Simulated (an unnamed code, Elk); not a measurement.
## AgCl: Kohn–Sham core eigenvalues

```
CELL_PARAMETERS angstrom
3.43397 0.00000 0.00000
0.00000 3.43397 0.00000
0.00000 0.00000 3.43397
ATOMIC_POSITIONS crystal
Ag 0.00000 0.00000 0.00000
Cl 0.50000 0.50000 0.50000
```

Atoms are numbered in the order listed.

Structure from Materials Project entry mp-726265 (possibly hypothetical), not relaxed further.

Level of theory: Elk 11.2.3 with local patches, DFT, PBE, all-electron APW+lo, Dirac cores, scalar-relativistic bands.

Numerical set-up: a Γ-centred 7×7×7 k mesh, Fermi–Dirac smearing of 0.0272 eV, R·Kmax = 8 on the mean sphere radius, lmax = 10, no spin polarisation; local orbitals for empty d or f shells were added to the species files; the unnamed code's LAPW agrees with Elk's plain run of this crystal within 0.15 eV in the gap (where the two part, Elk's levels and gaps are left out).

Levels are Kohn–Sham eigenvalues in eV below the valence-band top. Cores are solved by the Dirac equation on point nuclei, without Breit or QED terms; the bands are scalar-relativistic. These are initial-state values: measured binding energies are usually larger (except deep s levels of the heaviest atoms), while splittings and shifts carry over better.

Ag1 (sphere radius 2.60 bohr, 45.70 e inside): 1s 25310.8, 2s 3721.2, 2p1/2 3457.7, 2p3/2 3282.3, 3s 677.83, 3p1/2 573.01, 3p3/2 542.06, 3d3/2 356.53, 3d5/2 350.30
Cl2 (sphere radius 2.20 bohr, 15.62 e inside): 1s 2743.5, 2s 245.20, 2p1/2 185.26, 2p3/2 183.56

(1) What are the spin–orbit splittings of the core shells of Ag1?

Shifts from these values (positive: deeper below the valence-band top) under changes of the run:

```json
{"change": "volume scaled by 0.94", "Ag1 1s (eV)": "+0.14", "Ag1 3d5/2 (eV)": "+0.15", "Cl2 1s (eV)": "+0.16", "Cl2 2p3/2 (eV)": "+0.18"}
{"change": "volume scaled by 0.98", "Ag1 1s (eV)": "+0.04", "Ag1 3d5/2 (eV)": "+0.05", "Cl2 1s (eV)": "+0.05", "Cl2 2p3/2 (eV)": "+0.06"}
{"change": "volume scaled by 1.01", "Ag1 1s (eV)": "-0.02", "Ag1 3d5/2 (eV)": "-0.02", "Cl2 1s (eV)": "-0.03", "Cl2 2p3/2 (eV)": "-0.03"}
{"change": "volume scaled by 1.04", "Ag1 1s (eV)": "-0.08", "Ag1 3d5/2 (eV)": "-0.08", "Cl2 1s (eV)": "-0.10", "Cl2 2p3/2 (eV)": "-0.11"}
{"change": "volume scaled by 0.96", "Ag1 1s (eV)": "+0.09", "Ag1 3d5/2 (eV)": "+0.10", "Cl2 1s (eV)": "+0.11", "Cl2 2p3/2 (eV)": "+0.12"}
{"change": "volume scaled by 0.99", "Ag1 1s (eV)": "+0.02", "Ag1 3d5/2 (eV)": "+0.02", "Cl2 1s (eV)": "+0.03", "Cl2 2p3/2 (eV)": "+0.03"}
{"change": "volume scaled by 1.02", "Ag1 1s (eV)": "-0.04", "Ag1 3d5/2 (eV)": "-0.04", "Cl2 1s (eV)": "-0.05", "Cl2 2p3/2 (eV)": "-0.06"}
{"change": "volume scaled by 1.06", "Ag1 1s (eV)": "-0.11", "Ag1 3d5/2 (eV)": "-0.12", "Cl2 1s (eV)": "-0.15", "Cl2 2p3/2 (eV)": "-0.17"}
```

Results:

(1) 2p 175.4 eV, 3p 31.0 eV, 3d 6.2 eV.

Wall times with 2 atoms in the input: unnamed code, 10 s on one thread of Intel Xeon Platinum 8375C (Ice Lake). Each time covers all that its run computed. The hosts were shared, so the times are rough. The unnamed code was a development build.
